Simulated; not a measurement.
# MgRh: do energies and stresses tell the same story?

Theory: DFT PBE, scalar-relativistic, plane waves, PAW.

Settings: cutoff 420 eV, Γ-centred mesh 14×14×14 on the computed 2-atom cell, Gaussian smearing of 0.10 eV; no spin polarisation.

Relaxed cell: Pm-3m, a = 3.122 Å, b = 3.122 Å, c = 3.122 Å, α = 90.00°, β = 90.00°, γ = 90.00°, 2 atoms in the primitive cell. Whether it is the stable form of this composition wasn't checked.

Energies at zero smearing and pressures from the stress tensor, at volumes with shape and atoms relaxed:
| V (Å³/atom) | E − E(first) (meV/atom) | P (GPa) |
| --- | --- | --- |
| 13.393 | 0.00 | 19.64 |
| 13.849 | -46.81 | 13.43 |
| 14.306 | -77.35 | 8.19 |
| 14.762 | -94.13 | 3.75 |
| 15.219 | -99.24 | -0.02 |
| 15.676 | -94.46 | -3.21 |
| 16.132 | -81.31 | -5.92 |
| 16.741 | -52.90 | -8.89 |

Q: Check P = −dE/dV between neighbouring volumes, and get the bulk modulus from the pressures alone.

A: With 1 eV/Å³ = 160.2 GPa:
```tsv
middle V (Å³/atom)	−ΔE/ΔV (GPa)	mean P (GPa)
13.621	16.428	16.536
14.078	10.716	10.811
14.534	5.887	5.967
14.991	1.793	1.864
15.447	-1.677	-1.614
15.904	-4.616	-4.563
16.436	-7.475	-7.404
```

The two differ by 0.11 GPa at most. The mean of two end pressures misses the average over a step by about ΔV² P″/12, up to 0.09 GPa here; with that taken off 0.02 GPa remains. Around V = 15.219 Å³/atom, the two neighbours give B = −V ΔP/ΔV = 15.219 × 6.96 / 0.913 = 115.9 GPa, against B0 = 115.5 GPa from the Birch–Murnaghan fit of the energies.

Wall-clock times with 2 atoms in the input, where recorded: PBE single point (8 runs), 2.4 to 13 s each on one thread; PBE cell relaxation, 3.5 s on 4 threads. They ran on AMD EPYC 7R43 (Zen 3) or Arm Neoverse V2 (where recorded). The times give a sense of scale, and aren't a controlled comparison. Some hosts were shared, and the program was a development build.
